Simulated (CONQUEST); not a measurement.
# KF (Carobbiite) (Fm-3m) in CONQUEST: a series of runs

Aim: see how the results for KF (Carobbiite) move with the level of theory and the settings. Levels: PBEint, WC. Tasks: single point.

All numbers are computed with CONQUEST 1.3; they aren't measurements. Logs are shortened: lines on timing, memory, paths and dates and some standing lists are left out, and cuts for length are marked.

### Step 1. The crystal as given

The structure is cubic, space group Fm-3m (No. 225). Conventional cell: a = 5.344 Å, b = 5.344 Å, c = 5.344 Å, α = 90.00°, β = 90.00°, γ = 90.00°. K (site symmetry m-3m) is surrounded by 6 F at 2.67 Å. Around F (site symmetry m-3m) lie 6 K at 2.67 Å.

### Step 2. Single point, PBEint (edges of the box strained at random at fixed volume)

File Conquest_input:

```
IO.Title KF
IO.Coordinates coords.dat
IO.FractionalAtomicCoords T
IO.Iprint 2
IO.Iprint_init 1
General.NumberOfSpecies 2
General.PseudopotentialType hamann
General.FunctionalType -60062
General.DifferentFunctional T
AtomMove.TypeOfRun static
AtomMove.FullStress T
Grid.GridCutoff 120
DM.SolutionMethod diagon
Diag.MPMesh T
Diag.GammaCentred T
Diag.MPMeshX 5
Diag.MPMeshY 5
Diag.MPMeshZ 3
Diag.kT 0.00367493
minE.SCTolerance 1e-6
SC.MaxIters 100
IO.AtomChargeOutput T
IO.DumpChargeDensity T
IO.DumpTotPot T
%block ChemicalSpeciesLabel
1 39.100 K
2 19.000 F
%endblock
```

File coords.dat:

```
    7.0752631120     0.0000000000     0.0000000000
    0.0000000000     7.2209043044     0.0000000000
    0.0000000000     0.0000000000    10.0776335226
4
  0.0000000000   0.0000000000   0.0000000000 1 T T T
  0.5000000000   0.5000000000   0.5000000000 1 T T T
  0.0000000000   0.0000000000   0.5000000000 2 T T T
  0.5000000000   0.5000000000   0.0000000000 2 T T T
```

Potentials or basis: PseudoDojo NC PBEsol, DZP, grid cutoff 120 Ha.

The run is started by

```console
$ Conquest
```

Standard output:

```text
Simulation cell dimensions:     7.0753 a0 x     7.2209 a0 x    10.0776 a0

      Atomic coordinates (a0)
         Atom         X         Y         Z  Species
            1    0.0000    0.0000    0.0000        1
            2    3.5376    3.6105    5.0388        1
            3    0.0000    0.0000    5.0388        2
            4    3.5376    3.6105    0.0000        2

         Monkhorst-Pack mesh:   5 x   5 x   3 gamma-centred
        This calculation includes non-local pseudopotentials,
         with a maximum core radius of     11.52907648

    Job title: KF
    Job to be run: static calculation

[... 5 lines left out ...]
      Using Fermi-Dirac smearing

    Integration grid size:     36 x   36 x   60

    Integration grid spacing:  0.197 a0 x 0.201 a0 x 0.168 a0

    Number of species:  2
    --------------------------------------------------------
    |   #  mass (au)  Charge (e)  SF Rad (a0)  NSF  Label  |
    --------------------------------------------------------
    |   1     39.100       9.000       11.834   14  K      |
    |   2     19.000       7.000        4.814   13  F      |
    --------------------------------------------------------
          SCF tolerance:                 0.00000100
          SCF iterations:               100

    LibXC version:  6. 2. 2
    Using the GGA functional PBE for hybrid interfaces
    Using the GGA functional PBE for hybrid interfaces

           radial cut-off to be used is taken to be max PAO cut-off radius for this species:   11.529076

           greatest ang. mom. for making density from PAOs:  2

           radial cut-off to be used is taken to be max PAO cut-off radius for this species:    4.420713

           greatest ang. mom. for making density from PAOs:  2
    Minimum blocs/proc is     1215. Maximum blocs/proc is     1215
    set_atom_dens: In set_atomic_density, electrons :      32.000000000000
 matrix_size & matrix_size_padH =           54          54

    Screened ion int: energy:     -85.613460875982 Ha

    new_SC_potl: Starting.  Tolerance:  0.10000E-05

    PulayMixSC: Starting Pulay mixing, A_up =  0.500 A_dn =  0.500
    PulayMixSC: Spin non-polarised calculation.
          Harris-Foulkes Energy            :      -109.393218249798082 Ha
          (TS=0 as O(N) or entropic contribution is negligible)
          DFT Total Energy                 :      -109.225900014046715 Ha
          Total number of electrons        :        32.000000000001116
    PulayMixSC: Pulay iteration     1 residual:              0.57910E-02
          Harris-Foulkes Energy            :      -109.336056277801674 Ha
          (TS=0 as O(N) or entropic contribution is negligible)
          DFT Total Energy                 :      -109.309376399644151 Ha
          Total number of electrons        :        31.999997766872589
    PulayMixSC: Pulay iteration     2 residual:              0.41510E-02
          Harris-Foulkes Energy            :      -109.327507430299093 Ha
          (TS=0 as O(N) or entropic contribution is negligible)
          DFT Total Energy                 :      -109.327726148059099 Ha
          Total number of electrons        :        31.999993592008266
    PulayMixSC: Pulay iteration     3 residual:              0.12875E-02
          Harris-Foulkes Energy            :      -109.328129329313953 Ha
          (TS=0 as O(N) or entropic contribution is negligible)
          DFT Total Energy                 :      -109.327895855207373 Ha
          Total number of electrons        :        31.999988723320854
    PulayMixSC: Pulay iteration     4 residual:              0.24620E-03
          Harris-Foulkes Energy            :      -109.328049436941768 Ha
          (TS=0 as O(N) or entropic contribution is negligible)
          DFT Total Energy                 :      -109.328010539697431 Ha
          Total number of electrons        :        31.999991378026980
    PulayMixSC: Pulay iteration     5 residual:              0.98018E-04
          Harris-Foulkes Energy            :      -109.328037863160816 Ha
          (TS=0 as O(N) or entropic contribution is negligible)
          DFT Total Energy                 :      -109.328037659656246 Ha
          Total number of electrons        :        31.999991942494788
    PulayMixSC: Pulay iteration     6 residual:              0.69103E-05
          Harris-Foulkes Energy            :      -109.328037806895367 Ha
          (TS=0 as O(N) or entropic contribution is negligible)
          DFT Total Energy                 :      -109.328037753496417 Ha
          Total number of electrons        :        31.999992452234391
    PulayMixSC: Pulay iteration     7 residual:              0.34380E-05
          Harris-Foulkes Energy            :      -109.328037790138794 Ha
          (TS=0 as O(N) or entropic contribution is negligible)
          DFT Total Energy                 :      -109.328037790139177 Ha
          Total number of electrons        :        31.999992481084394
    PulayMixSC: Pulay iteration     8 residual:              0.10606E-07
    PulayMixSC: Reached SCF tolerance of  0.10606E-07 after      8 iterations
      | Number of electrons      =        31.999992
      |* band energy as 2Tr[K.H] =       -23.159471718981802 Ha
      |  screened ion-ion energy =       -85.613460875982199 Ha
      |  Ha correction           =        -1.112534006795887 Ha
      |  XC correction           =         0.557428937964459 Ha
      |* Harris-Foulkes energy   =      -109.328037790138794 Ha
      |* DFT total energy        =      -109.328037790139177 Ha
      |  estimated accuracy      =         0.000000000000384 Ha

    force: Forces on atoms (Ha/a0)
    force:  Atom   X              Y              Z
    force:     1  -0.0000000000  -0.0000000000  -0.0000000000
    force:     2  -0.0000000000  -0.0000000000  -0.0000000000
    force:     3   0.0000000000  -0.0000000000   0.0000000000
    force:     4  -0.0000000000   0.0000000000   0.0000000000

    force: Maximum force :        0.00000000(Ha/a0) on atom         1 in z direction
    force: Force Residual:        0.00000000 Ha/a0
    force: Total stress:         -0.56356664     0.00000000     0.00000000 GPa
                             0.00000000     0.05775677     0.00000000
                             0.00000000     0.00000000    -0.26580299
    force: Average pressure:      0.25720429 GPa

    force: Finished force
    get_E_and_F: Change in energy during last step of electronic optimisation:  0.16757E-07

    BIBLIOGRAPHY: Please consider citing the following references in the conquest.bib file

    CONQUEST:         Bowler2002pt, Miyazaki2004, Nakata2020
    Basis:            Bowler2019
    DM:               Bowler:2006xr
    Pseudopotentials: Hamann2013, Bowler2019
    XC references from LibXC:

    Warnings written to file Conquest_warnings; please check
```

Wall time 2.2 min (1 thread of Intel Xeon Platinum 8259CL at 2.50GHz (Skylake/Cascade Lake), shared host); peak memory 1.2 GiB.

What came out:

```yaml
Free_energy: -2974.9675 eV
Pressure: 0.3 GPa
Band_gap_on_the_k_mesh: 6.16 eV
Mulliken_charges: K +0.58; F -0.58 e
```

Caveat: the potentials were made for another functional, which shifts forces and pressure; Mulliken charges move with the basis; an odd mesh through Γ misses points on the zone boundary, where band edges often lie; the basis of atomic orbitals isn't converged, which shifts pressures, moduli and gaps.

### Step 3. Single point, WC

Changes to Conquest_input since step 2:

```diff
@@ -7,3 +7,3 @@
 General.PseudopotentialType hamann
-General.FunctionalType -60062
+General.FunctionalType 104
 General.DifferentFunctional T
@@ -11,3 +11,3 @@
 AtomMove.FullStress T
-Grid.GridCutoff 120
+Grid.GridCutoff 100
 DM.SolutionMethod diagon
@@ -17,4 +17,4 @@
 Diag.MPMeshY 5
-Diag.MPMeshZ 3
-Diag.kT 0.00367493
+Diag.MPMeshZ 4
+Diag.kT 0.00183747
 minE.SCTolerance 1e-6
```

File coords.dat:

```
    7.1404558419     0.0000000000     0.0000000000
    0.0000000000     7.1404558419     0.0000000000
    0.0000000000     0.0000000000    10.0981294922
4
  0.0000000000   0.0000000000   0.0000000000 1 T T T
  0.5000000000   0.5000000000   0.5000000000 1 T T T
  0.0000000000   0.0000000000   0.5000000000 2 T T T
  0.5000000000   0.5000000000   0.0000000000 2 T T T
```

Potentials or basis: PseudoDojo NC PBEsol, SZP, grid cutoff 100 Ha.

The run is started by

```console
$ Conquest
```

It took 2 min on 1 thread of Intel Xeon Platinum 8259CL at 2.50GHz (Skylake/Cascade Lake), shared host; peak memory 0.88 GiB.

Results (log left out):

- Free energy: -2978.4211 eV
- Pressure: -1.5 GPa
- Band gap on the k mesh: 5.98 eV
- Mulliken charges: K +0.42; F -0.42 e

Caveat: the potentials were made for another functional, which shifts forces and pressure; the atomic basis is small; Mulliken charges move with the basis; an odd mesh through Γ misses points on the zone boundary, where band edges often lie; the basis of atomic orbitals isn't converged, which shifts pressures, moduli and gaps; the run breaks the cell's symmetry a little.

### Step 4. For comparison

An earlier run on the cell as given: functional PBE; potentials or basis PseudoDojo NC PBE, DZP, grid cutoff 150 Ha; k mesh 7 × 7 × 5; occupations fermi-dirac, width 0.05 eV; no spin polarisation.

* Pressure: 0.8 GPa
* Band gap on the k mesh: 6.13 eV
* Mulliken charges: K +0.58; F -0.58 e

### Step 5. Overview

```tsv
level	potentials or basis	cell	k mesh	smearing	gap on the mesh (eV)	pressure (GPa)
PBEint	PseudoDojo NC PBEsol, DZP, grid cutoff 120 Ha	edges of the box strained at random at fixed volume	5 × 5 × 3	fermi-dirac 0.1 eV	6.16	0.3
WC	PseudoDojo NC PBEsol, SZP, grid cutoff 100 Ha	as given	5 × 5 × 4	fermi-dirac 0.05 eV	5.98	-1.5
PBE	PseudoDojo NC PBE, DZP, grid cutoff 150 Ha	as given	7 × 7 × 5	fermi-dirac 0.05 eV	6.13	0.8
```

Alike in all rows: task single point; no spin polarisation.

Caveats: an odd mesh through Γ misses points on the zone boundary, where band edges often lie; the basis of atomic orbitals isn't converged, which shifts pressures, moduli and gaps; the potentials were made for another functional, which shifts forces and pressure (some runs); the run breaks the cell's symmetry a little (some runs); the atomic basis is small (some runs); the box holds several primitive cells, so bands are folded and the points are those of the box's own zone (some runs).

Absolute energies hang on the potentials; compare differences alone.
